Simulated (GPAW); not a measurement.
# GaN (F-43m) in GPAW: notebook

The runs below take GaN through equation of state, with revTPSS, optPBE-vdW.

Program: GPAW 26.7.0. These are calculated values, not measurements. Logs are shortened: lines on timing, memory, paths and dates and some standing lists are left out, and cuts for length are marked. The log counts tension as positive stress, the text compression.

## 1. The structure

The structure is cubic, space group F-43m (No. 216). The conventional cell has a = 4.507 Å, b = 4.507 Å, c = 4.507 Å, α = 90.00°, β = 90.00°, γ = 90.00°. Ga (site symmetry -43m) is surrounded by 4 N at 1.95 Å. Around N (site symmetry -43m) lie 4 Ga at 1.95 Å.

The cell is a database's computed one.

## 2. Equation of state, revTPSS

File run.py:

```python
from ase import Atoms
from ase.eos import EquationOfState
from ase.io import Trajectory
from ase.units import GPa
from gpaw import GPAW, PW

atoms = Atoms(['Ga', 'N'],
              cell=[[0.0, 2.2535006075, 2.2535006075],
                    [2.2535006075, 0.0, 2.2535006075],
                    [2.2535006075, 2.2535006075, 0.0]],
              scaled_positions=[[0.0, 0.0, 0.0],
                                [0.25, 0.25, 0.25]],
              pbc=True)

traj = Trajectory('eos.traj', 'w')
volumes, energies = [], []
for x in [0.94, 0.96, 0.98, 1.0, 1.02, 1.04, 1.06]:
    a = atoms.copy()
    a.set_cell(atoms.cell * x**(1 / 3), scale_atoms=True)
    calc = GPAW(mode=PW(800),
                xc='MGGA_X_REVTPSS+MGGA_C_REVTPSS',
                kpts={'size': (10, 10, 10), 'gamma': True},
                occupations={'name': 'fermi-dirac', 'width': 0.05},
                nbands=11,
                convergence={'density': 1e-05, 'energy': 1e-05},
                eigensolver='davidson',
                maxiter=150,
                txt=f'eos-{x:.2f}.txt')
    a.calc = calc
    energies.append(a.get_potential_energy(force_consistent=True))
    volumes.append(a.get_volume())
    p = -a.get_stress()[:3].mean() / GPa
    calc.write(f'eos-{x:.2f}.gpw')
    traj.write(a)
    print(f'{x:.2f} {volumes[-1]:10.4f} A^3 {energies[-1]:14.6f} eV {p:9.3f} GPa', flush=True)

v0, e0, B = EquationOfState(volumes, energies, eos='birchmurnaghan').fit()
print(f'V0 = {v0:.4f} A^3, E0 = {e0:.6f} eV, B0 = {B / GPa:.2f} GPa')
```

Potentials or basis: GPAW PAW data sets (gpaw-data 1.2.1), pw.

On the command line:

```
$ OMP_NUM_THREADS=1 python run.py
```

The log of the run:

```text
__  _  _
 | _ |_)|_||  |
 |__||  | ||/\| - 26.7.0

Input parameters:
  mode=PW(ecut=800.0),
  convergence={'density': 1e-05, 'energy': 1e-05},
  eigensolver=Davidson(niter=2),
  kpts=MonkhorstPack(size=(10, 10, 10), gamma=True),
  maxiter=150,
  nbands=11,
  occupations=Occupations(name='fermi-dirac', width=0.05),
  xc=XC(name='MGGA_X_REVTPSS+MGGA_C_REVTPSS')

Diagonalizing LCAO Hamiltonian
Converting LCAO to pw mode

           N
       Ga

Atoms  # Å, Bohr magnetons
|   | symbol |        x |        y |        z |    initial magnetic moments |
|---|--------|----------|----------|----------|-----------------------------|
| 0 |     Ga | 0.000000 | 0.000000 | 0.000000 | ( 0.0000,  0.0000,  0.0000) |
| 1 |      N | 1.103749 | 1.103749 | 1.103749 | ( 0.0000,  0.0000,  0.0000) |

Unit cell  # Å
| periodic |        x |        y |        z |  lengths |    angles |
|----------|----------|----------|----------|----------|-----------|
|      yes | 0.000000 | 2.207498 | 2.207498 | 3.121873 | 60.000000 |
|      yes | 2.207498 | 0.000000 | 2.207498 | 3.121873 | 60.000000 |
|      yes | 2.207498 | 2.207498 | 0.000000 | 3.121873 | 60.000000 |

Number of symmetries: 24
Symmetry operations  # r_c * U_cc + t_c -> r_c
|    | kind |            matrix            |
|----|------|------------------------------|
|  0 |  E   |  1, 0, 0,  0, 1, 0,  0, 0, 1 |
|  1 |  σ   |  1, 0, 0,  0, 0, 1,  0, 1, 0 |
|  2 |  σ   |  1, 0,-1,  0, 1,-1,  0, 0,-1 |
|  3 |  C3  |  1, 0,-1,  0, 0,-1,  0, 1,-1 |
|  4 |  C3  |  1,-1, 0,  0,-1, 1,  0,-1, 0 |
|  5 |  σ   |  1,-1, 0,  0,-1, 0,  0,-1, 1 |
|  6 |  σ   |  0, 1, 0,  1, 0, 0,  0, 0, 1 |
|  7 |  C3  |  0, 1, 0,  0, 0, 1,  1, 0, 0 |
|  8 |  C2  |  0, 1,-1,  1, 0,-1,  0, 0,-1 |
|  9 |  S4  |  0, 1,-1,  0, 0,-1,  1, 0,-1 |
| 10 |  C3  |  0, 0, 1,  1, 0, 0,  0, 1, 0 |
| 11 |  σ   |  0, 0, 1,  0, 1, 0,  1, 0, 0 |
| 12 |  S4  |  0, 0,-1,  1, 0,-1,  0, 1,-1 |
| 13 |  C3  |  0, 0,-1,  0, 1,-1,  1, 0,-1 |
| 14 |  S4  |  0,-1, 1,  1,-1, 0,  0,-1, 0 |
| 15 |  C2  |  0,-1, 1,  0,-1, 0,  1,-1, 0 |
| 16 |  C3  |  0,-1, 0,  1,-1, 0,  0,-1, 1 |
| 17 |  S4  |  0,-1, 0,  0,-1, 1,  1,-1, 0 |
| 18 |  S4  | -1, 1, 0, -1, 0, 1, -1, 0, 0 |
| 19 |  C3  | -1, 1, 0, -1, 0, 0, -1, 0, 1 |
| 20 |  C3  | -1, 0, 1, -1, 1, 0, -1, 0, 0 |
| 21 |  S4  | -1, 0, 1, -1, 0, 0, -1, 1, 0 |
| 22 |  σ   | -1, 0, 0, -1, 1, 0, -1, 0, 1 |
| 23 |  C2  | -1, 0, 0, -1, 0, 1, -1, 1, 0 |

BZ-sampling:
  Number of BZ points: 1000
  Number of IBZ points: 47

  Monkhorst-Pack size: [10, 10, 10]
  Monkhorst-Pack shift: [0.05, 0.05, 0.05]

K-points  # in reciprocal-cell coordinates
|     |                                coordinates |     weight |
|-----|--------------------------------------------|------------|
|   0 | (  0.00000000,   0.00000000,   0.00000000) | 0.00100000 |
|   1 | (  0.10000000,   0.10000000,   0.00000000) | 0.00600000 |
|   2 | (  0.10000000,   0.10000000,   0.10000000) | 0.00800000 |
|   3 | (  0.20000000,   0.10000000,   0.10000000) | 0.01200000 |
|   4 | (  0.20000000,   0.20000000,   0.00000000) | 0.00600000 |
|   5 | (  0.20000000,   0.20000000,   0.10000000) | 0.02400000 |
|   6 | (  0.20000000,   0.20000000,   0.20000000) | 0.00800000 |
|   7 | (  0.30000000,   0.20000000,   0.10000000) | 0.02400000 |
|   8 | (  0.30000000,   0.20000000,   0.20000000) | 0.02400000 |
|   9 | (  0.30000000,   0.30000000,   0.00000000) | 0.00600000 |
| ... |                                            |            |
|  46 | (  0.50000000,   0.50000000,   0.50000000) | 0.00400000 |

Plane wave coefficients: 1117
Cutoff: 800.0 eV

Spin-components: 1 (collinear spins)
Bands:           11
Projectors:      10
Spin-degeneracy: 2
Datatype:        complex128

Parallelization:
  kpt:    1
  domain: 1
  band:   1

Density:
  Valence electrons: 8.0
  Components: 1
  Grid points: [21 21 21]
  Charge: 0.0  # |e|

Potential:
  Grid points: [21 21 21]

species:
  Ga:
    name:    Gallium
    Z:       31.0
    valence: 3
    core:    28
    charge:  0.0  # [|e|]
    compensation charges:
      type: gauss
      rc: 0.37  # [Å]
      lmax: 2
    cutoffs:
      filter: 2.06  # [Å]
      core: 4.17  # [Å]
    projectors
    | kind |    occ | energy [eV] | rcut [Å] |
    |------|--------|-------------|----------|
    |   4s |  2.000 |      -8.945 |    1.164 |
    |   4p |  1.000 |      -2.580 |    1.164 |
    |    s |        |      18.266 |    1.164 |
    |    p |        |      24.631 |    1.164 |
    |    d |        |       0.000 |    1.164 |

    Using partial waves for Ga as LCAO basis

  N:
    name:    Nitrogen
    Z:       7.0
    valence: 5
    core:    2
    charge:  0.0  # [|e|]
    compensation charges:
      type: gauss
      rc: 0.18  # [Å]
      lmax: 2
    cutoffs:
      filter: 1.11  # [Å]
      core: 0.96  # [Å]
    projectors
    | kind |    occ | energy [eV] | rcut [Å] |
    |------|--------|-------------|----------|
    |   2s |  2.000 |     -18.583 |    0.603 |
    |   2p |  3.000 |      -7.089 |    0.529 |
    |    s |        |       8.629 |    0.603 |
    |    p |        |      20.123 |    0.529 |
    |    d |        |       0.000 |    0.577 |

    Using partial waves for N as LCAO basis

Reference energy: -54366.393033  # eV

eigensolver:
  Davidson
  Converge bands: occupied
  niter=2

density mixing:
  MSR1-Mixer
  Pratt-step length: 0.05
  Maximum mixing coefficient: 0.75
  Old densities: 10
  SVD Regularization: 0.005
  Good broyden scale: 1.0
  Trust region scale: 1.0
  Backstep threshold: 4.0
  History deletion threshold: 6.0
  Fourier metric: weight=20.0, sigma=0.015

occupation numbers:
  Fermi-Dirac:
    width: 0.0500  # eV

poisson solver:
  ecut: 6400.0  # eV

xc functional:
  name: MGGA_X_REVTPSS+MGGA_C_REVTPSS with 2 nearest neighbor stencil

convergence criteria:
- Maximum integral of absolute [dens]ity change: 1e-05 electrons / valence electron
- Maximum [total energy] change in last 3 cyles: 1e-05 eV / valence electron
- Maximum integral of absolute [eigenst]ate change: 4e-08 eV^2 / valence electron
maximum number of iterations: 150

SCF iterations
|iter     | |      energy | eigst |  dens |
|---------|-|-------------|-------|-------|
|iter:   1| |   66.757579 | +1.87 |       |
|iter:   2| |   -3.223228 | +1.34 | -0.46 |
|iter:   3| |   -8.900738 | +0.03 | -0.61 |
|iter:   4| |   -7.994707 | -1.86 | -0.54 |
|iter:   5| |   -6.766815 | -0.85 | -0.61 |
|iter:   6| |   -7.356554 | -0.55 | -0.94 |
|iter:   7| |   -9.902447 | -0.65 | -0.89 |
|iter:   8| |  -10.832343 | -1.27 | -0.52 |
|iter:   9| |  -10.777991 | -2.35 | -0.43 |
|iter:  10| |   -6.524188 | -0.34 | -0.42 |
|iter:  11| |   -6.661370 | -0.62 | -0.79 |
|iter:  12| |   -6.735837 | -1.27 | -1.27 |
|iter:  13| |   -6.745126 | -2.97 | -2.18 |
|iter:  14| |   -6.745463 | -4.15 | -2.51 |
|iter:  15| |   -6.745465 | -5.23 | -3.37 |
|iter:  16| |   -6.745467c| -6.44 | -3.83 |
|iter:  17| |   -6.745467c| -7.70c| -4.63 |
|iter:  18| |   -6.745467c| -8.86c| -5.33c|

Converged in 18 steps
Energy contributions relative to reference atoms: (reference = -54366.393033)

Energy contributions:
  Kinetic:          41.247614
  Coulomb:         -35.662886
  Zero:              0.142341
  External:          0.000000
  Xc:              -12.472535
  Entropy:          -0.000000
  Spinorbit:         0.000000
  ----------------------------
  Free energy:      -6.745467
  Extrapolated:     -6.745467

dipole moment: (-12.367668, -12.367668, -12.367668)  # |e|*Ang

Fermi level: 8.199
Eigenvalues  # (at kpt = [0.000, 0.000, 0.000])
| band index |      eig [eV] | occ [0-2] |
|------------|---------------|-----------|
|          0 |        -9.781 |     2.000 |
|          1 |         7.073 |     2.000 |
|          2 |         7.073 |     2.000 |
|          3 |         7.073 |     2.000 |
|          4 |         9.089 |     0.000 |
|          5 |        18.111 |     0.000 |
|          6 |        18.111 |     0.000 |
|          7 |        18.111 |     0.000 |
|          8 |        25.462 |     0.000 |
|          9 |        25.889 |     0.000 |
|         10 |        25.925 |     0.000 |

Gap: 2.016 eV
Transition (v -> c):
  (s=0, k=0, n=3, [0.00, 0.00, 0.00]) -> (s=0, k=0, n=4, [0.00, 0.00, 0.00])
No difference between direct/indirect transitions

Stress tensor  # eV/Ang^3
|         x |         y |         z |
|-----------|-----------|-----------|
| -0.166638 |  0.000000 |  0.000000 |
|  0.000000 | -0.166638 |  0.000000 |
|  0.000000 |  0.000000 | -0.166638 |

# Writing to eos-0.94.gpw (mode='')
```

It took 4.5 min on 1 thread of Intel Xeon 6975P-C (Granite Rapids), shared host; peak memory 0.49 GiB.

What came out:

| Property | Result |
| --- | --- |
| Equilibrium volume | 12.00 Å³/atom (rough: see the caveat) |
| Bulk modulus | 196 GPa (rough) |

Energy against volume, from the lowest point:
| volume (Å³/atom) | energy (meV/atom) |
| --- | --- |
| 10.757 | 95.64 |
| 10.986 | 61.07 |
| 11.215 | 35.07 |
| 11.444 | 16.59 |
| 11.673 | 4.88 |
| 11.902 | 0.02 |
| 12.131 | 0.00 |

Caveat: the data sets keep Ga 3d, Li 1s and Be 1s frozen, and some such compounds lay over 1.5 % in volume off other programs; the PAW data sets were made with another functional, which shifts forces and pressure a little.

## 3. Equation of state, optPBE-vdW

File run.py:

```python
from ase.eos import EquationOfState
from ase.io import Trajectory, read
from ase.units import GPa
from gpaw import GPAW, PW

atoms = read('GaN.xyz')

traj = Trajectory('eos.traj', 'w')
volumes, energies = [], []
for x in [0.94, 0.96, 0.98, 1.0, 1.02, 1.04, 1.06]:
    a = atoms.copy()
    a.set_cell(atoms.cell * x**(1 / 3), scale_atoms=True)
    calc = GPAW(mode=PW(800),
                xc={'name': 'optPBE-vdW', 'backend': 'libvdwxc'},
                kpts={'size': (10, 10, 10), 'gamma': True},
                occupations={'name': 'fermi-dirac', 'width': 0.05},
                nbands=11,
                convergence={'density': 1e-05, 'energy': 1e-05},
                maxiter=150,
                txt=f'eos-{x:.2f}.txt')
    a.calc = calc
    energies.append(a.get_potential_energy(force_consistent=True))
    volumes.append(a.get_volume())
    calc.write(f'eos-{x:.2f}.gpw')
    traj.write(a)
    print(f'{x:.2f} {volumes[-1]:10.4f} A^3 {energies[-1]:14.6f} eV', flush=True)

v0, e0, B = EquationOfState(volumes, energies, eos='birchmurnaghan').fit()
print(f'V0 = {v0:.4f} A^3, E0 = {e0:.6f} eV, B0 = {B / GPa:.2f} GPa')
```

File GaN.xyz:

```xyz
2
Lattice="0.0000000000 2.2535006075 2.2535006075 2.2535006075 0.0000000000 2.2535006075 2.2535006075 2.2535006075 0.0000000000" Properties=species:S:1:pos:R:3 pbc="T T T"
Ga     0.0000000000      0.0000000000      0.0000000000
N      1.1267503038      1.1267503038      1.1267503038
```

Potentials or basis: GPAW PAW data sets (gpaw-data 1.2.1), pw.

On the command line:

```
$ OMP_NUM_THREADS=1 python run.py
```

It took 65 s on 1 thread of Intel Xeon 6975P-C (Granite Rapids), shared host; peak memory 0.29 GiB.

The run converged. Its results:

* Equilibrium volume: 12.31 Å³/atom (rough: see the caveat)
* Bulk modulus: 172 GPa (rough)

Energy against volume, from the lowest point:
```csv
volume (Å³/atom),energy (meV/atom)
10.757,135.72
10.986,94.07
11.215,61.26
11.444,36.24
11.673,18.21
11.902,6.09
12.131,0.00
```

Caveat: the data sets keep Ga 3d, Li 1s and Be 1s frozen, and some such compounds lay over 1.5 % in volume off other programs; the minimum lies near or beyond the end of the volumes run; the PAW data sets were made with another functional, which shifts forces and pressure a little.
